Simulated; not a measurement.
Input and command of a calculation (plane waves; scalar-relativistic PAW potentials unless the input names others):

```yaml
crystal:
  lattice:
    - [2.7501328711, 0.0, 0.0]
    - [-1.3750664356, 0.7938949767, 4.4726969029]
    - [0.0, -4.7633698603, 0.0]
  atoms:
    - { symbol: Pd, position: [0.0, 0.0, 0.0] }
    - { symbol: Pd, position: [0.5, 0.0, 0.5] }
    - { symbol: Rh, position: [0.25, 0.5, 0.75] }
    - { symbol: Rh, position: [0.75, 0.5, 0.25] }
  symmetry: { detect: false }
basis:
  ecutwfc: 420
kpoints:
  mp_grid: { grid: [12, 12, 8] }
hamiltonian:
  xc: pbe
scf:
  occupations: { method: gaussian, width: 0.15 }
output:
  forces: true
  eigenvalues: true
  stress: true
```

```bash
dft run input.yaml --threads 1 --pin off --max-ram 2560MiB --backend cpu --events-out ev --progress --plain --runs-dir out
```

Abridged log:
```
Basis set: ecut = 420 eV, 1129 PW (Γ), exchange–correlation on 40×64×64 points (8 copies of the dense FFT grid, shifted against one another)
Bands: 42, of which v1, the nominal top of the filled ones, is band 35 counted from 1 (34 counted from 0)
Symmetry: 1 space group operations
k-points: 580 of 1152 (time reversal used)
SCF iter   1: F=—  HF=-26751.183172 eV  |F-HF|=—  |Δ(HF+E_count)|=         —  Δρ=1.01e-2  dr2=8.24e-2  ethr=1.77e-3  ⟨swp⟩=5.2  Hψ=88266  notcnv=0  defer=18
SCF iter   2: F=—  HF=-26751.178634 eV  |F-HF|=—  |Δ(HF+E_count)|=   4.54e-3  Δρ=4.31e-3  dr2=1.93e-2  ethr=1.18e-4  ⟨swp⟩=1.0  Hψ=29000  notcnv=0  defer=19
SCF iter   3: F=—  HF=-26751.177628 eV  |F-HF|=—  |Δ(HF+E_count)|=   1.01e-3  Δρ=8.74e-4  dr2=9.78e-4  ethr=2.76e-5  ⟨swp⟩=1.0  Hψ=23796  notcnv=0  defer=19
SCF iter   4: F=—  HF=-26751.177530 eV  |F-HF|=—  |Δ(HF+E_count)|=   9.80e-5  Δρ=2.12e-4  dr2=1.88e-5  ethr=1.40e-6  ⟨swp⟩=1.1  Hψ=23833  notcnv=0  defer=19
SCF iter   5: F=—  HF=-26751.177521 eV  |F-HF|=—  |Δ(HF+E_count)|=   8.79e-6  Δρ=6.48e-5  dr2=6.68e-6  ethr=2.69e-8  ⟨swp⟩=2.5  Hψ=39870  notcnv=0  defer=19
SCF iter   6: F=—  HF=-26751.177520 eV  |F-HF|=—  |Δ(HF+E_count)|=   8.06e-7  Δρ=2.41e-5  dr2=1.53e-7  ethr=9.54e-9  ⟨swp⟩=1.1  Hψ=23880  notcnv=0  defer=19
SCF iter   7: F=-26751.177520 eV  HF=-26751.177520 eV  |F-HF|=1.09e-8  |Δ(HF+E_count)|=   1.18e-8  Δρ=7.72e-6  dr2=1.94e-8  ethr=1.43e-10  ⟨swp⟩=6.9  Hψ=87470  notcnv=0
SCF 1 converged in 7 iterations: F = -26751.177520 eV  dr2 = 1.94e-8
SCF converged after 7 iterations
Free energy (F): -26751.177520 eV
Harris-Foulkes:  -26751.177520 eV  (|F-HF|=1.09e-8)
Internal energy: -26751.093841 eV  (E = F + TS)
E sigma→0 (E₀):  -26751.135681 eV
Entropy (-TS):   -0.083679 eV (-20.920 meV/atom)
Fermi energy:    20.356149 eV
--- Forces (eV/Å), atoms counted from 1 ---
  atom   1  Pd    -0.00000001    -0.00000001     0.00000001
  atom   2  Pd     0.00000000     0.00000001    -0.00000001
  atom   3  Rh     0.00000002    -0.00000001     0.00000001
  atom   4  Rh    -0.00000001     0.00000000     0.00000000
--- Stress (GPa, compression-positive) ---
        0.223907       0.000000       0.000000
        0.000000      -0.094877       0.049021
        0.000001       0.049017       0.249310
  P = ⅓ Tr σ = 0.1261 GPa (1.261 kbar)
```

Apart from outputs and empty bands, the input differs from a reference run on usual settings in crystal.symmetry: not typed → {"detect": false}. The reference, at the same geometry (not necessarily relaxed), gave pressure 0.13 GPa, largest force 0.000 eV/Å, no gap on the mesh. This run converged in 7 SCF iterations (reference: 7) with an energy at zero smearing within 0.01 meV/atom of the reference's, pressure 0.13 GPa, largest force 0.000 eV/Å, no gap on the mesh.

Time: 2.7 min on 1 thread of Intel(R) Xeon(R) Processor @ 2.50GHz (Skylake/Cascade Lake) (shared host), peak memory 1.1 GiB.